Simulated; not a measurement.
# Ba2CoWO6: the effect of fixed moment

Ba2CoWO6:

```
W Ba Co O
1.0
     0.00000    4.05399    4.05399
     4.05399    0.00000    4.05399
     4.05399    4.05399    0.00000
W Ba Co O
1 2 1 6
Direct
  0.50000 0.50000 0.50000
  0.75000 0.75000 0.75000
  0.25000 0.25000 0.25000
  0.00000 0.00000 0.00000
  0.73750 0.73750 0.26250
  0.26250 0.26250 0.73750
  0.73750 0.26250 0.73750
  0.26250 0.73750 0.73750
  0.26250 0.73750 0.26250
  0.73750 0.26250 0.26250
```

Alike in all runs:

| Quantity | Value |
| --- | --- |
| Program | unnamed code |
| Task | single point |
| Functional | PBEsol |
| Potentials or basis | built-in PAW |
| Cutoff | 420 eV (not typed: the program's choice for these potentials) |
| k mesh | 5 × 5 × 5 |
| Occupations | fermi-dirac, width 0.05 eV |

```tsv
fixed moment	spin	starting moments	energy over the lowest run (meV/atom)	pressure (GPa)	largest force (eV/Å)
0	collinear spin, program default start	-	80.1	-6.1	0.89
0.5	collinear spin, ferromagnetic start	[0.0, 0.0, 0.0, 0.5, 0.0, 0.0, 0.0, 0.0, 0.0, 0.0] μB	72.0	-6.0	0.88
1	collinear spin, ferromagnetic start	[0.0, 0.0, 0.0, 1.0, 0.0, 0.0, 0.0, 0.0, 0.0, 0.0] μB	51.1	-5.9	0.84
1.5	collinear spin, ferromagnetic start	[0.0, 0.0, 0.0, 1.5, 0.0, 0.0, 0.0, 0.0, 0.0, 0.0] μB	?	?	?
2	collinear spin, ferromagnetic start	[0.0, 0.0, 0.0, 2.0, 0.0, 0.0, 0.0, 0.0, 0.0, 0.0] μB	28.8	-4.4	0.67
2.5	collinear spin, ferromagnetic start	[0.0, 0.0, 0.0, 2.5, 0.0, 0.0, 0.0, 0.0, 0.0, 0.0] μB	15.0	-3.7	0.59
3	collinear spin, ferromagnetic start	[0.0, 0.0, 0.0, 3.0, 0.0, 0.0, 0.0, 0.0, 0.0, 0.0] μB	0.0	-3.1	0.52
4	collinear spin, ferromagnetic start	[0.0, 0.0, 0.0, 4.0, 0.0, 0.0, 0.0, 0.0, 0.0, 0.0] μB	106.7	-1.9	1.35
```

Q: What does the run with fixed moment 1.5 give?

A: Energy over the lowest run 41.4 meV/atom; pressure -5.2 GPa; largest force 0.75 eV/Å.

Worked out: The energy over the lowest run follows no smooth curve through the other rows. A parabola through the other rows of the pressure, of slope 1.03 GPa per unit of fixed moment there, gives -5.0 GPa, against the run's -5.2. The largest force follows no smooth curve through the other rows.

Caveats: the total moment is fixed, so each spin has its own Fermi level; the PAW data sets come from PBE, with cores solved anew for the run's functional, which leaves a small shift of forces and pressure; the thresholds are loose for stress; a cell with one magnetic atom can't hold antiferromagnetic order, which such compounds often take (some runs); forces of over 1 eV/Å show positions far from the minimum, so gaps and moduli don't describe the material at rest (some runs).

Cost: 8 timed runs behind this (PBEsol single point; inputs of 10 atoms) needed 3.1 to 5.7 s of wall time each (median 4.7 s), on 4 threads of Arm Neoverse V2. Launch command: `dft run input.yaml --threads 4 --pin off --max-ram 11264MiB --backend cpu --events-out ev --progress --plain --runs-dir out`. The hosts were shared, so the times are rough. The program was a development build.
